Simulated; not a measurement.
Te: stiffness from a series of strains

```xyz
3
Lattice="4.4580 0.0000 0.0000 -2.2290 3.8607 0.0000 0.0000 0.0000 5.9250" Properties=species:S:1:pos:R:3 pbc="T T T"
Te    3.3212    0.0000    1.9750
Te   -1.6606    2.8763    3.9500
Te    0.5684    0.9845    0.0000
```

Atom numbers follow the list: Te1, Te2, Te3.

The cell is COD entry 1531230, as deposited and not checked against the literature; nothing was relaxed.

No spin–orbit coupling, which matters for the heavy atoms here.

The calculation used an electronic-structure code, DFT, PBE, all-electron LAPW, scalar-relativistic.

The runs use a Γ-centred 9×9×6 k mesh, Fermi–Dirac smearing of 0.08 eV, basis error target 0.5 meV/atom, no spin polarisation.

The strain is applied along the Cartesian axes of the cell as listed (the other components stay zero). Fractional coordinates are held (clamped ions).

σ is the change of stress from the unstrained cell, whose pressure is 3.15 GPa (positive in compression); in σ tension is positive, so slopes are stress–strain coefficients at that pressure.

Only quantities that a quadratic follows smoothly over the whole series are listed; rougher ones are left out.

```tsv
εzz	σzz (GPa)	σxx (GPa)
-0.0300	-3.61	-1.86
-0.0200	-2.36	-1.20
-0.0100	-1.16	-0.58
0.0000	0.00	0.00
0.0100	1.11	0.54
0.0300	3.20	1.49
```

Q: Fit the series and read off the stiffness at zero strain.

A: Least-squares fits y = p0 + p1 x + p2 x² to the rows give σzz (GPa): p1 = 113, p2 = -230; σxx (GPa): p1 = 55.9, p2 = -210. So C33 = 113 GPa and C13 = 56 GPa, for these axes.

Q: One run, at εzz = 0.0200, is withheld. Predict its row.

A: The fits give 2.18, 1.04; the run gave 2.18, 1.03.

Time and hardware: 7 timed runs behind this (inputs of 3 atoms) needed 80 s to 2.4 min of wall time each (median 2.2 min), on one thread of Arm Neoverse V1 or Intel Xeon Platinum 8488C (Sapphire Rapids), where recorded. Some hosts were shared with other jobs. The program was a development build.
